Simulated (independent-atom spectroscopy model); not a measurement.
Simulated ion backscattering from a thin film (Rutherford cross sections with L'Ecuyer screening, mean atomic weights, no energy loss or resonances); ideal resolution, and atoms about as light as the ion give no peak. Conditions: 2.3 MeV ⁴He ions, scattering angle 165°.

Q: Which composition gives this spectrum?

```csv
energy (keV),relative intensity
1852,16.9
2054,26.8
2122,100.0
```

In this model the signal per atom, relative to the largest, is 0.169 for the peak at 1852, 0.536 for the peak at 2054, 1.00 for the peak at 2122.

A. LaGe₁₂Pt₄
B. LaGe₂Pt₂
C. LaGePt
D. La₂Ge₃Pt

A: B. Assignments: 1852 Ge, 2054 La, 2122 Pt. Intensity over signal per atom gives Ge 16.9/0.169 ≈ 100, La 26.8/0.536 ≈ 50, Pt 100.0/1.00 ≈ 100, in the ratio 2 : 1 : 2.
